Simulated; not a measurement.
**Could CrB2 exist in this structure?**

Plane-wave DFT with scalar-relativistic PAW potentials. The crystal relaxes under PBE to P6/mmm with a = 2.959 Å, c = 3.030 Å, 7.65 Å³/atom. Collinear spin; the largest site moment is 1.00 μB.

```
Cr B
1.0
     2.95851    0.00000    0.00000
    -1.47926    2.56215    0.00000
     0.00000    0.00000    3.02960
Cr B
1 2
Cartesian
  0.0000 0.0000 0.0000
  0.0000 1.7081 1.5148
  1.4793 0.8540 1.5148
```

Problem. Test it against the elements, against displacements at the zone centre and against strain.

Solution.
- Energy over the elements: -0.340 eV/atom (PBE, standard states in the same functional, gases uncorrected)
- Optical modes at Γ: all 6 real, 428 to 947 cm⁻¹ (PBEsol, no gap at this level, so no LO-TO term)
- Least eigenvalue of the elastic tensor: 118 GPa (PBEsol, smearing 0.20 eV on a cell relaxed with it; where the run has no gap this value hangs on mesh and smearing)

It passes all three tests. So it is a local minimum against everything tried and bound against the elements. Modes at other wave vectors, other structures and decomposition into other compounds weren't tested here. The modes and the tensor belong to cells relaxed at their own level (7.39 Å³/atom for the tensor), not to the cell shown; modes and shear constants soften as a cell grows, so the larger cell shown may fail a test that the smaller one passes.

Only parallel moments were tried here.

Time and hardware: 7 timed runs behind this took 0.59 s to 12 min of wall time each (median 22 s), on 1 to 8 threads of Arm Neoverse V1 (where recorded). Among them: PBE cell relaxation, 93 s on one thread; PBEsol elastic-constant run, 12 min on one thread. The times give a sense of scale, and aren't a controlled comparison. Some hosts were shared, and the program was a development build.
